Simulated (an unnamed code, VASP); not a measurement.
**HBr: VASP beside the unnamed code**

The input INCAR:

```
SYSTEM = HBr
ALGO = Normal
EDIFF = 1E-6
EDIFFG = -0.01
ENCUT = 600
GGA = PE
IBRION = 2
ISIF = 3
ISMEAR = 0
IVDW = 12
LASPH = .True.
LCHARG = .False.
LREAL = .False.
LWAVE = .False.
NELM = 60
NSW = 100
PREC = Accurate
SIGMA = 0.02
```

Contents of KPOINTS:

```
k-points
0
Gamma
  6 6 4
  0 0 0
```

POSCAR

```
HBr
1.0
    3.2539243700     -2.7044308200      0.0000000000
    3.2539243700      2.7044308200      0.0000000000
    0.0000000000      0.0000000000      5.4523062700
H Br
2 2
Direct
    0.9440702200      0.0559297800      0.6817123900
    0.0559297800      0.9440702200      0.1817123700
    0.7513659600      0.2486340700      0.4972876300
    0.2486340700      0.7513659600      0.9972876300
```

Input for the unnamed code:

```yaml
crystal:
  lattice:
    - [3.25392437, -2.70443082, 0.0]
    - [3.25392437, 2.70443082, 0.0]
    - [0.0, 0.0, 5.45230627]
  atoms:
    - { symbol: H, position: [0.94407022, 0.05592978, 0.68171239] }
    - { symbol: H, position: [0.05592978, 0.94407022, 0.18171237] }
    - { symbol: Br, position: [0.75136596, 0.24863407, 0.49728763] }
    - { symbol: Br, position: [0.24863407, 0.75136596, 0.99728763] }
basis:
  ecutwfc: 420
kpoints:
  mp_grid: { grid: [6, 6, 4] }
hamiltonian:
  xc: pbe
  dispersion: d3bj
scf:
  occupations: { method: gaussian, width: 0.02 }
output:
  forces: true
  stress: true
  eigenvalues: true
  write_density: true
  write_potential: true
  elf: true
  volumetric_format: npy
relax:
  adjacent_minimum: "off"
  f_tol: 0.01
  max_steps: 80
  cell: { stress_tol: 0.05 }
```

Alike in both runs: task relaxation of cell and atoms; functional PBE; dispersion D3(BJ); k mesh 6 × 6 × 4; occupations gaussian, width 0.02 eV; no spin polarisation.

```csv
,VASP,unnamed code
version,VASP 6.6.1,unnamed code
potentials or method,"VASP PAW PBE potentials, release 64 (H, Br)","scalar-relativistic, plane waves, PAW"
plane-wave cutoff (eV),600,420
valence electrons in the cell,16,16
```

VASP gave:

```
gap on the k mesh at the Fermi level, each at its own relaxed structure (eV) : 4.72
relaxed volume (Å³/atom)                                                     : 22.43
relaxed cell length with the largest relative difference (Å)                 : 4.142
energy change over the relaxation (meV/atom)                                 : -4
```

Question: What did the unnamed code give for the same quantities?

Answer: gap on the k mesh at the Fermi level, each at its own relaxed structure (eV): 4.72; relaxed volume (Å³/atom): 22.59; relaxed cell length with the largest relative difference (Å): 4.153; energy change over the relaxation (meV/atom): -3.

A k mesh can miss the band edges.

How long it took:

- unnamed code: 9.3 s of wall time on 1 thread of an AMD EPYC 9R45 (Zen 5), started by `dft run input.yaml --threads 1 --pin off --max-ram 2048MiB --backend cpu --events-out ev --progress --plain --runs-dir out`.

Each run was timed once on a shared host, so it is rough. The unnamed code's time covers its whole relaxation, of 6 steps. The unnamed code was a development build. These times show the scale of the cost.
